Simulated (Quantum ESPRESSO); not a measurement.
# CrB4 (Immm) in Quantum ESPRESSO: notebook

Aim: see how the results for CrB4 move with the level of theory and the settings. Levels: LDA, r2SCAN. Tasks: band structure.

Everything below comes from runs of Quantum ESPRESSO 7.5. Logs are shortened: lines on timing, memory, paths and dates and some standing lists are left out, and cuts for length are marked.

## Step 1: The structure

It takes space group Immm (No. 71, orthorhombic). Conventional cell: a = 2.872 Å, b = 4.748 Å, c = 5.486 Å, α = 90.00°, β = 90.00°, γ = 90.00°. Cr (site symmetry mmm) is surrounded by 12 B at 2.10 to 2.22 Å. B (site symmetry m) has 4 B at 1.71 to 1.85 Å as nearest neighbours.

## Step 2: Band structure, LDA, collinear spin, ferromagnetic start

Input file pw.in:

```
&CONTROL
  calculation = 'scf'
  prefix = 'pwscf'
  outdir = './tmp'
  pseudo_dir = './pseudo'
  tprnfor = .true.
  tstress = .true.
  disk_io = 'low'
/
&SYSTEM
  ibrav = 0
  celldm(1) = 8
  nat = 5
  ntyp = 2
  ecutwfc = 45
  ecutrho = 360
  nbnd = 23
  occupations = 'smearing'
  smearing = 'fd'
  degauss = 0.00367493
  nspin = 2
  starting_magnetization(1) = 0.2143
  starting_magnetization(2) = 0
/
&ELECTRONS
  conv_thr = 1d-09
  electron_maxstep = 120
  mixing_beta = 0.3
/
ATOMIC_SPECIES
Cr    51.9961 cr_lda_v1.5.uspp.F.UPF
B     10.8100 b_lda_v1.4.uspp.F.UPF
CELL_PARAMETERS alat
 -0.3391704070055   0.5607998490593   0.6478926018279
  0.3391704070055  -0.5607998490593   0.6478926018279
  0.3391704070055   0.5607998490593  -0.6478926018279
ATOMIC_POSITIONS crystal
Cr     0.0000000000    0.0000000000    0.0000000000
B      0.5374000000    0.3441000000    0.1933000000
B      0.4626000000    0.6559000000    0.8067000000
B      0.8492000000    0.6559000000    0.1933000000
B      0.1508000000    0.3441000000    0.8067000000
K_POINTS automatic
11 11 11 0 0 0
```

Input file bands.in:

```
&CONTROL
  calculation = 'bands'
  prefix = 'pwscf'
  outdir = './tmp'
  pseudo_dir = './pseudo'
  disk_io = 'low'
  verbosity = 'high'
/
&SYSTEM
  ibrav = 0
  celldm(1) = 8
  nat = 5
  ntyp = 2
  ecutwfc = 45
  ecutrho = 360
  nbnd = 23
  occupations = 'smearing'
  smearing = 'fd'
  degauss = 0.00367493
  nspin = 2
  starting_magnetization(1) = 0.2143
  starting_magnetization(2) = 0
/
&ELECTRONS
  conv_thr = 1d-08
  electron_maxstep = 120
  mixing_beta = 0.3
  diago_full_acc = .true.
  startingwfc = 'random'
/
ATOMIC_SPECIES
Cr    51.9961 cr_lda_v1.5.uspp.F.UPF
B     10.8100 b_lda_v1.4.uspp.F.UPF
CELL_PARAMETERS alat
 -0.3391704070055   0.5607998490593   0.6478926018279
  0.3391704070055  -0.5607998490593   0.6478926018279
  0.3391704070055   0.5607998490593  -0.6478926018279
ATOMIC_POSITIONS crystal
Cr     0.0000000000    0.0000000000    0.0000000000
B      0.5374000000    0.3441000000    0.1933000000
B      0.4626000000    0.6559000000    0.8067000000
B      0.8492000000    0.6559000000    0.1933000000
B      0.1508000000    0.3441000000    0.8067000000
K_POINTS crystal
61
 0.0000000000  0.0000000000  0.0000000000 1
-0.0455017870  0.0455017870  0.0455017870 1
-0.0910035740  0.0910035740  0.0910035740 1
-0.1365053610  0.1365053610  0.1365053610 1
-0.1820071480  0.1820071480  0.1820071480 1
-0.2275089350  0.2275089350  0.2275089350 1
-0.2730107220  0.2730107220  0.2730107220 1
-0.3185125090  0.3185125090  0.3185125090 1
-0.2558176696  0.2558176696  0.3812073484 1
-0.1705451131  0.1705451131  0.4208048989 1
-0.0852725565  0.0852725565  0.4604024495 1
 0.0000000000  0.0000000000  0.5000000000 1
 0.0833333333  0.0833333333  0.4166666667 1
 0.1666666667  0.1666666667  0.3333333333 1
 0.2500000000  0.2500000000  0.2500000000 1
 0.1666666667  0.3333333333  0.1666666667 1
 0.0833333333  0.4166666667  0.0833333333 1
 0.0000000000  0.5000000000  0.0000000000 1
 0.1061708363  0.5604958303 -0.1061708363 1
 0.2123416727  0.6209916607 -0.2123416727 1
 0.3185125090  0.6814874910 -0.3185125090 1
 0.3638843817  0.6361156183 -0.3638843817 1
 0.4092562545  0.5907437455 -0.4092562545 1
 0.4546281272  0.5453718728 -0.4546281272 1
 0.5000000000  0.5000000000 -0.5000000000 1
 0.4285714286  0.4285714286 -0.4285714286 1
 0.3571428571  0.3571428571 -0.3571428571 1
 0.2857142857  0.2857142857 -0.2857142857 1
 0.2142857143  0.2142857143 -0.2142857143 1
 0.1428571429  0.1428571429 -0.1428571429 1
 0.0714285714  0.0714285714 -0.0714285714 1
 0.0000000000  0.0000000000  0.0000000000 1
 0.0624721658 -0.0624721658  0.0624721658 1
 0.1249443316 -0.1249443316  0.1249443316 1
 0.1874164974 -0.1874164974  0.1874164974 1
 0.2498886632 -0.2498886632  0.2498886632 1
 0.3123608290 -0.3123608290  0.3123608290 1
 0.3748329948 -0.3748329948  0.3748329948 1
 0.4373051606 -0.4373051606  0.4373051606 1
 0.4498441285 -0.3498441285  0.3498441285 1
 0.4623830964 -0.2623830964  0.2623830964 1
 0.4749220642 -0.1749220642  0.1749220642 1
 0.4874610321 -0.0874610321  0.0874610321 1
 0.5000000000  0.0000000000  0.0000000000 1
 0.4687500000  0.0312500000  0.0312500000 1
 0.4375000000  0.0625000000  0.0625000000 1
 0.4062500000  0.0937500000  0.0937500000 1
 0.3750000000  0.1250000000  0.1250000000 1
 0.3437500000  0.1562500000  0.1562500000 1
 0.3125000000  0.1875000000  0.1875000000 1
 0.2812500000  0.2187500000  0.2187500000 1
 0.2500000000  0.2500000000  0.2500000000 1
 0.2558176696 -0.2558176696  0.6187926516 1
 0.2860655848 -0.2860655848  0.5885447364 1
 0.3163134999 -0.3163134999  0.5582968213 1
 0.3465614151 -0.3465614151  0.5280489061 1
 0.3768093303 -0.3768093303  0.4978009909 1
 0.4070572454 -0.4070572454  0.4675530758 1
 0.4373051606 -0.4373051606  0.4373051606 1
 0.5626948394  0.4373051606 -0.4373051606 1
 0.5000000000  0.5000000000 -0.5000000000 1
```

Potentials or basis: GBRV 1.5 LDA.

Run with:

```console
$ OMP_NUM_THREADS=1 mpirun -n 2 pw.x -nk 2 -in pw.in > pw.out
$ OMP_NUM_THREADS=1 mpirun -n 2 pw.x -nk 2 -in bands.in > bands.out
```

pw.out:

```text
This program is part of the open-source Quantum ESPRESSO suite
     for quantum simulation of materials; please cite
[... 6 lines left out ...]
     using ibrav=0 with symmetry is DISCOURAGED, use correct ibrav instead

     K-points division:     npool     =       2
     Subspace diagonalization in iterative solution of the eigenvalue problem:
     a serial algorithm will be used

     G-vector sticks info
     --------------------
     sticks:   dense  smooth     PW     G-vecs:    dense   smooth      PW
     Sum        1565     781    269                29149    10323    2057

     Using Slab Decomposition

     bravais-lattice index     =            0
     lattice parameter (alat)  =       8.0000  a.u.
     unit-cell volume          =     252.3823 (a.u.)^3
     number of atoms/cell      =            5
     number of atomic types    =            2
     number of electrons       =        26.00
     number of Kohn-Sham states=           23
     kinetic-energy cutoff     =      45.0000  Ry
     charge density cutoff     =     360.0000  Ry
     scf convergence threshold =      1.0E-09
     mixing beta               =       0.3000
     number of iterations used =            8  plain     mixing
     Exchange-correlation=  SLA  PZ   NOGX NOGC
                           (   1   1   0   0   0   0   0)

     celldm(1)=   8.000000  celldm(2)=   0.000000  celldm(3)=   0.000000
     celldm(4)=   0.000000  celldm(5)=   0.000000  celldm(6)=   0.000000

     crystal axes: (cart. coord. in units of alat)
               a(1) = (  -0.339170   0.560800   0.647893 )
               a(2) = (   0.339170  -0.560800   0.647893 )
               a(3) = (   0.339170   0.560800  -0.647893 )

     reciprocal axes: (cart. coord. in units 2 pi/alat)
               b(1) = (  0.000000  0.891584  0.771733 )
               b(2) = (  1.474185 -0.000000  0.771733 )
               b(3) = (  1.474185  0.891584  0.000000 )

     PseudoPot. # 1 for Cr read from file:
     cr_lda_v1.5.uspp.F.UPF
     Pseudo is Ultrasoft + core correction, Zval = 14.0
     Generated by new atomic code, or converted to UPF format
     Using radial grid of  857 points,  6 beta functions with:
                l(1) =   0
                l(2) =   0
                l(3) =   1
                l(4) =   1
                l(5) =   2
                l(6) =   2
     Q(r) pseudized with  8 coefficients,  rinner =    0.950   0.950   0.950
                                                       0.950   0.950

     PseudoPot. # 2 for B  read from file:
     b_lda_v1.4.uspp.F.UPF
     Pseudo is Ultrasoft + core correction, Zval =  3.0
     Generated by new atomic code, or converted to UPF format
     Using radial grid of  781 points,  4 beta functions with:
                l(1) =   0
                l(2) =   0
                l(3) =   1
                l(4) =   1
     Q(r) pseudized with  8 coefficients,  rinner =    1.100   1.100   1.100

     atomic species   valence    mass     pseudopotential
     Cr               14.00    51.99610     Cr( 1.00)
     B                 3.00    10.81000     B ( 1.00)

     Starting magnetic structure
     atomic species   magnetization
     Cr              0.214
     B               0.000

      8 Sym. Ops., with inversion, found

   Cartesian axes

     site n.     atom                  positions (alat units)
         1        Cr     tau(   1) = (   0.0000000   0.0000000   0.0000000  )
         2        B      tau(   2) = (   0.0000000   0.2168052   0.4458797  )
         3        B      tau(   3) = (   0.3391704   0.3439946   0.2020129  )
         4        B      tau(   4) = (   0.0000000   0.2168052   0.8499055  )
         5        B      tau(   5) = (   0.3391704   0.3439946  -0.2020129  )

     number of k points=   216  Fermi-Dirac smearing, width (Ry)=  0.0037

     Number of k-points >= 100: set verbosity='high' to print them.

     Dense  grid:    29149 G-vectors     FFT dimensions: (  45,  45,  45)

     Smooth grid:    10323 G-vectors     FFT dimensions: (  32,  32,  32)

     Check: negative core charge=   -0.000004
     Generating pointlists ...
     new r_m :   0.2045 (alat units)  1.6361 (a.u.) for type    1
     new r_m :   0.1667 (alat units)  1.3333 (a.u.) for type    2

     Initial potential from superposition of free atoms

     starting charge      24.9990, renormalised to      26.0000

     negative rho (up, down):  3.911E-04 2.484E-04
     Starting wfcs are   26 randomized atomic wfcs

     Self-consistent Calculation

     iteration #  1     ecut=    45.00 Ry     beta= 0.30
     Davidson diagonalization with overlap
     ethr =  1.00E-02,  avg # of iterations =  3.1

     negative rho (up, down):  4.605E-04 5.172E-04

     total energy              =    -200.23885947 Ry
     estimated scf accuracy    <       2.94492637 Ry

     total magnetization       =     0.47 Bohr mag/cell
     absolute magnetization    =     0.83 Bohr mag/cell

     iteration #  2     ecut=    45.00 Ry     beta= 0.30
     Davidson diagonalization with overlap
     ethr =  1.00E-02,  avg # of iterations =  2.1

     negative rho (up, down):  3.217E-04 3.638E-04

     total energy              =    -200.52493524 Ry
     estimated scf accuracy    <       4.78491508 Ry

     total magnetization       =     0.69 Bohr mag/cell
     absolute magnetization    =     1.22 Bohr mag/cell

     iteration #  3     ecut=    45.00 Ry     beta= 0.30
     Davidson diagonalization with overlap
     ethr =  1.00E-02,  avg # of iterations =  1.0

     negative rho (up, down):  2.156E-04 6.295E-04

     total energy              =    -201.08410183 Ry
     estimated scf accuracy    <       0.18802692 Ry

     total magnetization       =     0.40 Bohr mag/cell
     absolute magnetization    =     0.99 Bohr mag/cell

     iteration #  4     ecut=    45.00 Ry     beta= 0.30
     Davidson diagonalization with overlap
     ethr =  7.23E-04,  avg # of iterations =  2.3

     negative rho (up, down):  2.052E-04 5.620E-04

     total energy              =    -201.13014745 Ry
     estimated scf accuracy    <       0.21951915 Ry

     total magnetization       =     0.11 Bohr mag/cell
     absolute magnetization    =     0.59 Bohr mag/cell

     iteration #  5     ecut=    45.00 Ry     beta= 0.30
     Davidson diagonalization with overlap
     ethr =  7.23E-04,  avg # of iterations =  1.0

     negative rho (up, down):  2.372E-04 4.310E-04

     total energy              =    -201.14146955 Ry
     estimated scf accuracy    <       0.02551090 Ry

     total magnetization       =     0.09 Bohr mag/cell
     absolute magnetization    =     0.45 Bohr mag/cell

     iteration #  6     ecut=    45.00 Ry     beta= 0.30
     Davidson diagonalization with overlap
     ethr =  9.81E-05,  avg # of iterations =  1.6

     negative rho (up, down):  2.710E-04 3.889E-04

     total energy              =    -201.14169270 Ry
     estimated scf accuracy    <       0.01167569 Ry

     total magnetization       =     0.04 Bohr mag/cell
     absolute magnetization    =     0.27 Bohr mag/cell
[... 31 lines left out ...]
     total energy              =    -201.14344042 Ry
     estimated scf accuracy    <       0.00001242 Ry

     total magnetization       =     0.00 Bohr mag/cell
     absolute magnetization    =     0.02 Bohr mag/cell

     iteration # 10     ecut=    45.00 Ry     beta= 0.30
     Davidson diagonalization with overlap
     ethr =  4.78E-08,  avg # of iterations =  2.6

     negative rho (up, down):  3.344E-04 3.341E-04

     total energy              =    -201.14344568 Ry
     estimated scf accuracy    <       0.00000023 Ry

     total magnetization       =     0.00 Bohr mag/cell
     absolute magnetization    =     0.00 Bohr mag/cell

     iteration # 11     ecut=    45.00 Ry     beta= 0.30
     Davidson diagonalization with overlap
     ethr =  8.78E-10,  avg # of iterations =  3.7

     negative rho (up, down):  3.343E-04 3.341E-04

     total energy              =    -201.14344587 Ry
     estimated scf accuracy    <       0.00000007 Ry

     total magnetization       =    -0.00 Bohr mag/cell
     absolute magnetization    =     0.00 Bohr mag/cell

     iteration # 12     ecut=    45.00 Ry     beta= 0.30
     Davidson diagonalization with overlap
     ethr =  2.60E-10,  avg # of iterations =  2.0

     negative rho (up, down):  3.341E-04 3.342E-04

     total energy              =    -201.14344589 Ry
     estimated scf accuracy    <          8.3E-09 Ry

     total magnetization       =    -0.00 Bohr mag/cell
     absolute magnetization    =     0.00 Bohr mag/cell

     iteration # 13     ecut=    45.00 Ry     beta= 0.30
     Davidson diagonalization with overlap
     ethr =  3.20E-11,  avg # of iterations =  2.0

     negative rho (up, down):  3.342E-04 3.342E-04

     Magnetic moment per site  (integrated on atomic sphere of radius R)
     atom   1 (R=0.205)  charge= 11.3879  magn=  0.0001
     atom   2 (R=0.167)  charge=  1.2800  magn= -0.0000
     atom   3 (R=0.167)  charge=  1.2800  magn= -0.0000
     atom   4 (R=0.167)  charge=  1.2800  magn= -0.0000
     atom   5 (R=0.167)  charge=  1.2800  magn= -0.0000

     End of self-consistent calculation

     Number of k-points >= 100: set verbosity='high' to print the bands.

     the Fermi energy is    13.3317 ev

!    total energy              =    -201.14344590 Ry
     estimated scf accuracy    <          9.3E-10 Ry
     smearing contrib. (-TS)   =      -0.00028513 Ry
     internal energy E=F+TS    =    -201.14316077 Ry

     The total energy is F=E-TS. E is the sum of the following terms:
     one-electron contribution =     -85.61552244 Ry
     hartree contribution      =      56.56431518 Ry
     xc contribution           =     -34.19025889 Ry
     ewald contribution        =    -137.90169462 Ry

     total magnetization       =     0.00 Bohr mag/cell
     absolute magnetization    =     0.00 Bohr mag/cell

     convergence has been achieved in  13 iterations

     negative rho (up, down):  3.342E-04 3.342E-04

     Forces acting on atoms (cartesian axes, Ry/au):

     atom    1 type  1   force =     0.00000000    0.00000000    0.00000000
     atom    2 type  2   force =     0.00000000    0.01071189   -0.01527449
     atom    3 type  2   force =     0.00000000   -0.01071189    0.01527449
     atom    4 type  2   force =     0.00000000    0.01071189    0.01527449
     atom    5 type  2   force =    -0.00000000   -0.01071189   -0.01527449

     Total force =     0.037312     Total SCF correction =     0.000004

     Computing stress (Cartesian axis) and pressure

     negative rho (up, down):  3.342E-04 3.342E-04
          total   stress  (Ry/bohr**3)                   (kbar)     P=     -126.09
  -0.00103914   0.00000000   0.00000000         -152.86        0.00        0.00
   0.00000000  -0.00077489   0.00000000            0.00     -113.99        0.00
   0.00000000   0.00000000  -0.00075750            0.00        0.00     -111.43

=------------------------------------------------------------------------------=
   JOB DONE.
=------------------------------------------------------------------------------=
```

Wall time 4.4 min (2 MPI ranks of Intel Xeon at 2.50GHz (Skylake/Cascade Lake), shared host); peak memory 0.44 GiB.

What came out:

- Free energy: -2736.6960 eV
- Pressure: -12.6 GPa
- Largest force: 0.480 eV/Å
- Band gap on the k mesh: none (metal or under the smearing width)
- Net moment: 0.00 μB per cell
- Absolute moment: 0.00 μB per cell
- Valence electrons inside the program's atomic spheres: Cr 11.39; B 1.28

Forces in eV/Å, atoms in the order of the input:
```
Cr   0.000  0.000  0.000
B    0.000  0.275 -0.393
B    0.000 -0.275  0.393
B    0.000  0.275  0.393
B    0.000 -0.275 -0.393
```

Levels at the corners of the path, in eV from the Fermi level:
Spin up:
```csv
point,band 11,band 12,band 13,band 14,band 15,band 16
Γ,-2.58,-2.30,-0.75,3.26,4.02,4.09
X,-3.14,-2.04,-0.33,1.05,1.78,2.38
L,-3.15,-1.90,-0.32,1.06,1.64,2.49
T,-4.37,-1.67,-0.50,0.89,1.54,2.88
W,-3.27,-2.71,-1.16,1.37,1.43,3.12
R,-3.98,-3.57,-1.82,1.47,2.89,2.92
X1,-3.14,-2.04,-0.33,1.05,1.78,2.38
Z,-1.67,-0.71,0.01,0.09,0.69,2.95
Γ,-2.58,-2.30,-0.75,3.26,4.02,4.09
Y,-1.69,-0.47,-0.30,-0.05,1.09,2.86
S,-2.76,-1.97,-0.15,0.22,2.66,3.62
W,-3.27,-2.71,-1.16,1.37,1.43,3.12
L1,-3.15,-1.90,-0.32,1.06,1.64,2.49
Y,-1.69,-0.47,-0.30,-0.05,1.09,2.86
Y1,-1.69,-0.47,-0.30,-0.05,1.09,2.86
Z,-1.67,-0.71,0.01,0.09,0.69,2.95
```
Spin down:
| point | band 9 | band 10 | band 11 | band 12 | band 13 | band 14 | band 15 | band 16 | band 17 | band 18 |
| --- | --- | --- | --- | --- | --- | --- | --- | --- | --- | --- |
| Γ | -4.91 | -4.48 | -2.58 | -2.30 | -0.75 | 3.26 | 4.02 | 4.09 | 4.40 | 4.94 |
| X | -6.00 | -3.65 | -3.14 | -2.04 | -0.33 | 1.05 | 1.78 | 2.38 | 2.63 | 7.28 |
| L | -5.82 | -3.82 | -3.15 | -1.90 | -0.32 | 1.06 | 1.64 | 2.49 | 2.63 | 6.95 |
| T | -5.88 | -4.46 | -4.37 | -1.67 | -0.50 | 0.89 | 1.54 | 2.88 | 4.53 | 4.80 |
| W | -4.04 | -3.97 | -3.27 | -2.71 | -1.16 | 1.37 | 1.43 | 3.12 | 4.20 | 5.44 |
| R | -4.95 | -4.49 | -3.98 | -3.57 | -1.82 | 1.47 | 2.89 | 2.92 | 3.41 | 6.67 |
| X1 | -6.00 | -3.65 | -3.14 | -2.04 | -0.33 | 1.05 | 1.78 | 2.38 | 2.63 | 7.28 |
| Z | -2.26 | -2.24 | -1.67 | -0.71 | 0.01 | 0.09 | 0.69 | 2.95 | 2.96 | 8.24 |
| Γ | -4.91 | -4.48 | -2.58 | -2.30 | -0.75 | 3.26 | 4.02 | 4.09 | 4.40 | 4.94 |
| Y | -2.37 | -2.37 | -1.69 | -0.47 | -0.30 | -0.05 | 1.09 | 2.86 | 3.02 | 8.25 |
| S | -3.35 | -3.00 | -2.76 | -1.97 | -0.15 | 0.22 | 2.66 | 3.62 | 3.81 | 6.75 |
| W | -4.04 | -3.97 | -3.27 | -2.71 | -1.16 | 1.37 | 1.43 | 3.12 | 4.20 | 5.44 |
| L1 | -5.82 | -3.82 | -3.15 | -1.90 | -0.32 | 1.06 | 1.64 | 2.49 | 2.63 | 6.95 |
| Y | -2.37 | -2.37 | -1.69 | -0.47 | -0.30 | -0.05 | 1.09 | 2.86 | 3.02 | 8.25 |
| Y1 | -2.37 | -2.37 | -1.69 | -0.47 | -0.30 | -0.05 | 1.09 | 2.86 | 3.02 | 8.25 |
| Z | -2.26 | -2.24 | -1.67 | -0.71 | 0.01 | 0.09 | 0.69 | 2.95 | 2.96 | 8.24 |

Caveat: the starting moments collapsed, and a magnetic state may lie lower.

(Continued in part 2 of 2.)
